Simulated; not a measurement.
The system is Ta2O5.

```xyz
7
Lattice="3.4008 0.0000 0.0000 -0.0081 3.8602 0.0000 -0.6999 -0.1083 8.1817" Properties=species:S:1:pos:R:3 pbc="T T T"
Ta    1.3540    3.7874    4.4039
Ta    2.3994   -0.0731    8.0193
O     1.4317   -0.0825    6.3326
O     3.0336    3.7603    3.5191
O     1.5357    0.0221    0.8299
O     1.2914    1.8456    4.4828
O     2.6993    1.8519    7.8392
```

The cell comes from a database or a generator and needn't be the stable form of this composition.

- Program: an electronic-structure code
- Task: relaxation of cell and atoms
- Functional: PBEsol
- Potentials or basis: built-in PAW
- Cutoff: 420 eV (not typed: the program's choice for these potentials)
- k mesh: 8 × 7 × 4
- Occupations: fermi-dirac, width 0.05 eV
- Spin: no spin polarisation
- Hubbard terms: Ta d U = 6.2 eV

At the start: volume 15.34 Å³/atom.

Problem. How do energy, volume and symmetry change on relaxing?

Solution. It ends after 18 steps and the volume is 13.98 Å³/atom (-8.9 %); space group Cmmm (No. 65, to 0.05 Å).

The path:
```tsv
step	energy change (eV)	largest force (eV/Å)	volume (Å³)
1	0.0000	0.3129	107.41
2	-0.0461	0.1813	104.32
3	-0.0775	0.1880	101.64
4	-0.1905	0.5392	98.27
5	-0.4638	1.3333	95.03
6	-0.7077	1.5981	91.31
7	-1.0410	0.9060	94.80
8	-1.1601	0.1941	96.58
9	-1.1958	0.0362	97.18
10	-1.1965	0.0091	97.20
11	-1.1965	0.0024	97.20
12	-1.2972	0.0098	97.20
13	-1.3113	0.0291	97.79
14	-1.3115	0.0392	97.78
15	-1.3115	0.0007	97.80
16	-1.3156	0.0007	97.80
17	-1.3157	0.0008	97.84
18	-1.3158	0.0009	97.84
```

Final structure:
```
CELL_PARAMETERS angstrom
3.86658 0.00525 -0.27489
-0.00320 3.86852 0.02863
-1.45724 -0.05031 6.64396
ATOMIC_POSITIONS crystal
Ta 0.55875 0.00003 0.46858
Ta 0.85269 0.99997 0.05428
O 0.70573 0.99999 0.76143
O 0.01901 0.00002 0.38903
O 0.39241 0.99998 0.13383
O 0.55492 0.50002 0.46251
O 0.85649 0.49998 0.06035
```

Caveat: the plane-wave basis is chosen anew once the cell has moved, so the energies of steps on either side of that aren't comparable; the pressure holds a Pulay correction of +0.7 GPa for the finite cutoff; the PAW data sets come from PBE, with cores solved anew for the run's functional, which leaves a small shift of forces and pressure.

Timing: the PBEsol+U cell relaxation behind this (7 atoms in its input) needed 3.6 min of wall time on 4 threads of Arm Neoverse V2, with a peak memory of 0.81 GiB. Launch command: `dft run input.yaml --threads 4 --pin off --max-ram 11264MiB --backend cpu --events-out ev --progress --plain --runs-dir out`. The host was shared, and the program was a development build.
